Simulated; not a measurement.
## P: levels along high-symmetry lines

```
P
1.0
     1.72573    0.99635    3.12968
    -1.72573    0.99635    3.12968
     0.00000   -1.99270    3.12968
P
2
Cartesian
  0.0000 0.0000 2.1321
  0.0000 0.0000 7.2570
```

Atom numbers follow the list: P1, P2.

Structure from Materials Project entry mp-130 (possibly hypothetical), not relaxed further.

The calculation used DFT, r2SCAN, all-electron LAPW, scalar-relativistic.

Numerical set-up: a Γ-centred 14×14×14 k mesh, Fermi–Dirac smearing of 0.05 eV, basis error target 0.25 meV/atom, no spin polarisation.

Points in fractions of the reciprocal vectors of this cell: Γ (0, 0, 0), T (0.5, 0.5, 0.5), H2 (0.766, 0.234, 0.5), H0 (0.5, -0.234, 0.234), L (0.5, 0, 0), S0 (0.367, -0.367, 0), S2 (0.633, 0, 0.367), F (0.5, 0, 0.5). The path joins them by straight lines in the order Γ–T–H2–H0–L–Γ–S0–S2–F; legs that retrace an earlier one aren't tabulated. Energies are in eV from the Fermi level.

Question: Is there a gap?

Answer: none: bands cross the Fermi level, a metal.

Question: List the levels between -5 and 0 eV at the symmetry points.

Answer: 
Γ: -3.76, -3.52, -3.28 (×2)
T: -3.17 (×2), -0.28 (×2)
H2: -1.89
H0: -1.89
L: -4.27, -3.75, -0.87, -0.16
S0: -4.56
S2: -4.56
F: none in this range

Run time: the run behind this (2 atoms in its input) took 49 s of wall time on one thread (processor not recorded). The program was a development build.
